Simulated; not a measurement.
Structure: BaO (P6_3/mmc) from a database of computed structures, at its r2SCAN minimum. Space group P6_3/mmc (No. 194), hexagonal; conventional cell a = 3.787 Å, c = 6.617 Å, 20.54 Å³ an atom. Ba is surrounded by 6 O at 2.74 Å; O is surrounded by 6 Ba at 2.74 Å.

```
Ba O
1.0
     3.78676    0.00000    0.00000
    -1.89338    3.27943    0.00000
     0.00000    0.00000    6.61673
Ba O
2 2
Direct
  0.33333 0.66667 0.25000
  0.66667 0.33333 0.75000
  0.00000 0.00000 0.50000
  0.00000 0.00000 0.00000
```

3 runs of a plane-wave code on this cell differ in the functional (and in the settings that go with it). Levels are in eV from each run's valence top; v1 is the last filled band, c1 the first empty one.

Run A, mean stress -0.4 GPa (compression positive):

| point | v5 | v3 | v1 | c1 | c2 | c3 |
| --- | --- | --- | --- | --- | --- | --- |
| Γ | -1.03 | -0.99 | 0.00 | 4.63 | 5.23 | 5.60 |
| M | -1.54 | -0.66 | -0.04 | 3.81 | 6.25 | 6.52 |
| K | -1.09 | -0.86 | -0.78 | 5.62 | 5.62 | 7.71 |

Run B, mean stress -0.2 GPa (compression positive):

| point | v5 | v3 | v1 | c1 | c2 | c3 |
| --- | --- | --- | --- | --- | --- | --- |
| Γ | -1.04 | -0.99 | 0.00 | 5.10 | 5.73 | 6.09 |
| M | -1.55 | -0.66 | -0.04 | 4.30 | 6.74 | 7.02 |
| K | -1.10 | -0.87 | -0.78 | 6.11 | 6.11 | 8.19 |

Run C, mean stress -4.9 GPa (compression positive):

| point | v5 | v3 | v1 | c1 | c2 | c3 |
| --- | --- | --- | --- | --- | --- | --- |
| Γ | -0.96 | -0.89 | 0.00 | 3.08 | 3.74 | 4.15 |
| M | -1.43 | -0.61 | -0.02 | 2.41 | 4.79 | 5.00 |
| K | -1.02 | -0.80 | -0.71 | 4.14 | 4.14 | 6.23 |

Problem. Match the runs to LDA, HSE06, DDH-PBE0.

Solution. A is HSE06, B is DDH-PBE0, C is LDA. In order of the gap: LDA 2.41, HSE06 3.81, DDH-PBE0 4.30 eV.

No spin polarisation and no zero-point or thermal motion.

Spin-orbit coupling is left out.

The program warns that its thresholds are loose for a hybrid's stress.

The meshes of the hybrids are coarse, so their gaps aren't converged to the digits shown.

Cost: 7 timed runs behind this (inputs of 4 atoms) took 3.1 s to 2.2 min of wall time each (median 28 s), on 2 threads of Arm Neoverse V2. Of these: LDA single point, 3.1 s; PBE band structure, 4.1 s; PBE relaxation, 8.8 s; r2SCAN relaxation, 29 s; HSE06 single point, 1.7 min. Launch command: `dft run input.yaml --threads 2 --pin off --max-ram 2211MiB --backend cpu --events-out ev --progress --plain --runs-dir out`. This isn't a like-for-like benchmark. The hosts were shared with other jobs. The program was a development build.
